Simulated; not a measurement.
MnNi: frozen-core PAW against all-electron methods

```
Mn Ni
1.0
     2.98000    0.00000    0.00000
     0.00000    2.98000    0.00000
     0.00000    0.00000    2.98000
Mn Ni
1 1
Direct
  0.00000 0.00000 0.00000
  0.50000 0.50000 0.50000
```

Atom numbers follow the list: Mn1, Ni2.

The cell comes from COD entry 1523523, which wasn't checked; take it as a given geometry.

Other magnetic orders may lie lower; this is the state that the run reached.

Methods: DFT, r2SCAN, PAW with the program's default frozen-core files, scalar-relativistic; DFT, r2SCAN, all-electron LAPW, scalar-relativistic.

For PAW: a Γ-centred 12×12×12 k mesh, Fermi–Dirac smearing of 0.05 eV, cutoff 500 eV, spin-polarised from start moments Mn1 4, Ni2 1.5 μB; the PAW files were made with PBE, and the program remakes their frozen cores for this functional. LAPW targets a basis error of 1 meV/atom. The runs share mesh, smearing and spin set-up. Plane-wave (PAW) pressures include the program's estimate of the Pulay term.

Stress and pressure are positive in compression.

Levels count from the Fermi level.

PAW results:

```
                              quantity     PAW
                        pressure (GPa)   -8.16
               moment of the cell (μB)   4.852
highest filled spin-up level at M (eV)  -0.521
  lowest empty spin-up level at M (eV)   4.740
highest filled spin-up level at X (eV)  -0.924
  lowest empty spin-up level at X (eV)  14.273
```

**Question.** What does all-electron LAPW give for the same quantities?

**Answer.** 
```
                              quantity    LAPW
                        pressure (GPa)   -7.95
               moment of the cell (μB)   4.872
highest filled spin-up level at M (eV)  -0.546
  lowest empty spin-up level at M (eV)   4.702
highest filled spin-up level at X (eV)  -0.951
  lowest empty spin-up level at X (eV)  14.224
```

Of two timed runs behind this (inputs of 2 atoms), the shorter needed 17 s of wall time and the longer 52 s, on one thread (processor not recorded). The program was a development build.
